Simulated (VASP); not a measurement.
The system is MgTe.

```
Te Mg
1.0
     4.52000    0.00000    0.00000
    -2.26000    3.91443    0.00000
     0.00000    0.00000    7.33000
Te Mg
2 2
Direct
  0.66667 0.33333 0.88500
  0.33333 0.66667 0.38500
  0.66667 0.33333 0.50000
  0.33333 0.66667 0.00000
```

| Item | Value |
| --- | --- |
| Program | VASP 6.6.1 |
| Task | relaxation of cell and atoms |
| Functional | PBE |
| Potentials or basis | VASP PAW PBE potentials, release 64 (Te, Mg) |
| Cutoff | 600 eV |
| k mesh | 7 × 7 × 4 |
| Occupations | fermi-dirac, width 0.05 eV |
| Spin | no spin polarisation |

At the start: pressure 2.4 GPa; volume 32.42 Å³/atom.

Question: Where does the relaxation end?

Answer: Over 7 steps the energy falls by 17.8 meV/atom and the volume is 34.49 Å³/atom (+6.4 %); space group P6_3mc (No. 186, to 0.05 Å).

Step by step:
| step | energy change (eV) | largest force (eV/Å) | pressure (GPa) | volume (Å³) |
| --- | --- | --- | --- | --- |
| 1 | 0.0000 | 0.2351 | 2.40 | 129.69 |
| 2 | -0.0666 | 0.0600 | -0.29 | 139.02 |
| 3 | -0.0675 | 0.0760 | -0.04 | 137.99 |
| 4 | -0.0686 | 0.0546 | -0.01 | 137.87 |
| 5 | -0.0699 | 0.0135 | 0.08 | 137.53 |
| 6 | -0.0706 | 0.0116 | 0.05 | 137.65 |
| 7 | -0.0713 | 0.0082 | -0.04 | 137.96 |

Final structure:
```
Te Mg
1.0
     4.60832    0.00000    0.00000
    -2.30416    3.99092    0.00000
     0.00000    0.00000    7.50135
Te Mg
2 2
Direct
  0.66667 0.33333 0.88054
  0.33333 0.66667 0.38054
  0.66667 0.33333 0.50446
  0.33333 0.66667 0.00446
```

Timing: the PBE cell relaxation behind this (4 atoms in its input) took 2.6 min (wall time) on one MPI rank of Intel Xeon Platinum 8259CL (Skylake/Cascade Lake). Launch command: `mpirun -np 1 vasp_std > vasp.out`. The host was shared with other jobs.
